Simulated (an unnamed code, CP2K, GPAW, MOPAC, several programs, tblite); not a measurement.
# What each method gives for BaZnAsF (P4/nmm)

An 8-atom cell of BaZnAsF (P4/nmm) from a materials database, relaxed with r2SCAN in the unnamed code, was computed with several methods. Space group P4/nmm (No. 129), tetragonal; conventional cell a = 4.235 Å, c = 9.557 Å, 21.42 Å³ an atom. Ba has 4 F at 2.63 Å and 4 As at 3.46 Å; Zn has 4 As at 2.58 Å; As has 4 Zn at 2.58 Å and 4 Ba at 3.46 Å; F has 4 Ba at 2.63 Å. The values are computed, spin-unpolarised, and not measurements.

```cif
data_structure
_symmetry_space_group_name_H-M 'P4/nmm:1'
_symmetry_Int_Tables_number 129
_cell_length_a 4.2350
_cell_length_b 4.2350
_cell_length_c 9.5566
_cell_angle_alpha 90.000
_cell_angle_beta 90.000
_cell_angle_gamma 90.000
_cell_volume 171.40
loop_
_atom_site_label
_atom_site_type_symbol
_atom_site_symmetry_multiplicity
_atom_site_Wyckoff_symbol
_atom_site_fract_x
_atom_site_fract_y
_atom_site_fract_z
_atom_site_occupancy
Ba1 Ba 2 c 0.00000 0.50000 0.83653 1
Zn1 Zn 2 b 0.50000 0.50000 0.50000 1
As1 As 2 c 0.00000 0.50000 0.34545 1
F1 F 2 a 0.50000 0.50000 0.00000 1
```

Gaps and times are for a single point on this cell; volume and bulk modulus come from each method's own relaxation or energy curve at fixed shape, which is too stiff where a cell has free coordinates or axes. Times are rough, from shared hosts (Arm Neoverse V1), and each method has its own mesh and cell size. A dagger marks a closed or tiny gap in a crystal that DFT finds insulating: a failure of the method or a wrong SCF state. A double dagger marks a value from a curve with shape and coordinates held. PM6 (MOPAC), PM7 (MOPAC), GFN2-xTB (tblite) treat a cluster of cells at its zone centre, which samples few k points: where these miss a band edge, the gap comes out too large for that reason alone. Gaps from k meshes are read at a limited set of points (mesh, symmetry points, PBE's band edges), so each method's own least gap may be somewhat smaller. xTB and the PM methods were fitted mostly to molecules, and can miss a solid's gap by electronvolts. Minimal bases can be far off for gaps. GLLB-SC's gap includes the derivative discontinuity. d marks a direct gap, i an indirect one (no mark: not told apart), a dash a value that wasn't computed or didn't pass its checks.

```json
{"method": "GFN2-xTB (tblite)", "kind": "tight binding", "gap (eV)": "0.00†", "own volume (Å³/atom)": "–", "bulk modulus (GPa)": "–", "atoms computed": "32", "processor time": "–"}
{"method": "light PBE (260 eV and a coarse mesh)", "kind": "light plane-wave", "gap (eV)": "0.18 d", "own volume (Å³/atom)": "–", "bulk modulus (GPa)": "–", "atoms computed": "8", "processor time": "3.2 s"}
{"method": "PM7 (MOPAC)", "kind": "semi-empirical", "gap (eV)": "3.98", "own volume (Å³/atom)": "–", "bulk modulus (GPa)": "–", "atoms computed": "32", "processor time": "–"}
{"method": "PBE", "kind": "semilocal", "gap (eV)": "0.26 d", "own volume (Å³/atom)": "21.91", "bulk modulus (GPa)": "57‡", "atoms computed": "8", "processor time": "23 s"}
{"method": "PBE/SZV (CP2K)", "kind": "small basis", "gap (eV)": "1.48 d", "own volume (Å³/atom)": "–", "bulk modulus (GPa)": "–", "atoms computed": "8", "processor time": "–"}
{"method": "PM6 (MOPAC)", "kind": "semi-empirical", "gap (eV)": "3.31", "own volume (Å³/atom)": "–", "bulk modulus (GPa)": "–", "atoms computed": "32", "processor time": "–"}
{"method": "r2SCAN", "kind": "semilocal", "gap (eV)": "0.59 d", "own volume (Å³/atom)": "21.42", "bulk modulus (GPa)": "64‡", "atoms computed": "8", "processor time": "47 s"}
{"method": "PBE/DZVP (CP2K)", "kind": "small basis", "gap (eV)": "0.37 d", "own volume (Å³/atom)": "22.49‡", "bulk modulus (GPa)": "56‡", "atoms computed": "8", "processor time": "–"}
{"method": "GLLB-SC (GPAW)", "kind": "model potential", "gap (eV)": "0.50", "own volume (Å³/atom)": "–", "bulk modulus (GPa)": "–", "atoms computed": "8", "processor time": "–"}
```

Against r2SCAN (0.59 eV) and with closed or daggered gaps left aside, the nearest gap at the points sampled is that of GLLB-SC (GPAW) (-0.09 eV) and the farthest that of PM7 (MOPAC) (+3.39 eV). r2SCAN is only a yardstick of convenience: semilocal gaps usually lie below measured ones, which GLLB-SC and hybrids aim to mend.

Volumes against r2SCAN's: PBE +2.3 %.

Runs without a result: GFN1-xTB (tblite) (single point).

The runs are scalar-relativistic, without spin-orbit coupling.
